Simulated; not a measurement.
Runs of the program on Hg. It takes space group R-3m (No. 166, trigonal). Conventional cell: a = 3.460 Å, b = 3.460 Å, c = 6.702 Å, α = 90.00°, β = 90.00°, γ = 120.00°. Hg (site symmetry -3m) is surrounded by 6 Hg at 3.00 Å.

```tsv
task	level	potentials or basis	spin	fixed moment (μB)	cell	k mesh	cutoff (eV)	smearing	sphere radius (all atoms)	basis error allowed	other keys	gap on the mesh (eV)	pressure (GPa)	moment (μB)
electron localisation function	PBE+D3(BJ)	all-electron PAW datasets made for the crystal	collinear, program default start	1.0	as given	10 × 10 × 10	260	tetrahedron	-	-	-	-	6.7	-
density of states	PBE exchange only	all-electron PAW datasets made for the crystal	off	-	volume scaled by 1.15	10 × 10 × 10	260	fermi-dirac 0.01 eV	-	-	-	none	(a)	-
relaxation of cell and atoms	r2SCAN	all-electron LAPW, scalar-relativistic	collinear, random start	-	relaxed from: volume scaled by 0.88	10 × 10 × 10	-	fermi-dirac 0.1 eV	-	0.002 eV/atom	-	none	0.0	0.00
band structure	revPBE+D4	all-electron LAPW, scalar-relativistic	non-collinear, random start	-	as given	8 × 8 × 8	291	gaussian 0.1 eV	1.349 Å	0.001 eV/atom	hamiltonian.pseudopotentials.lapw.muffin_tin_radii = 1.349	-	3.3	0.00
```

**Question.** Estimate the missing entries.

**Answer.** (a) 11.8.

Caveats: the starting moments weren't kept (some runs); the total moment is fixed, so each spin has its own Fermi level (some runs); with tetrahedron occupations forces and stress needn't match the slope of the energy (some runs); the program warned that the printed levels may be off, so bands, gaps and densities of states are rough (some runs); spin-orbit coupling is left out, which moves the levels of the heavy elements (some runs); pairwise dispersion overbinds metals, which lowers pressure and volume (some runs).

A k mesh can miss the band edges, and the runs leave out spin-orbit coupling on Hg.

A gap of «none» marks a metal or a gap under the smearing width.

The runs don't all hold the same shells in valence.

Run times: 4 timed runs behind this took 7.1 s to 6.9 min of wall time each, on one thread of AMD EPYC 7R43 (Zen 3). Of these: revPBE+D4 band structure, 92 s; r2SCAN cell relaxation, 6.9 min. Launch command: `dft run input.yaml --threads 1 --pin off --max-ram 2560MiB --backend cpu --events-out ev --progress --plain --runs-dir out`. This isn't a like-for-like benchmark. The hosts were shared with other jobs. The program was a development build.
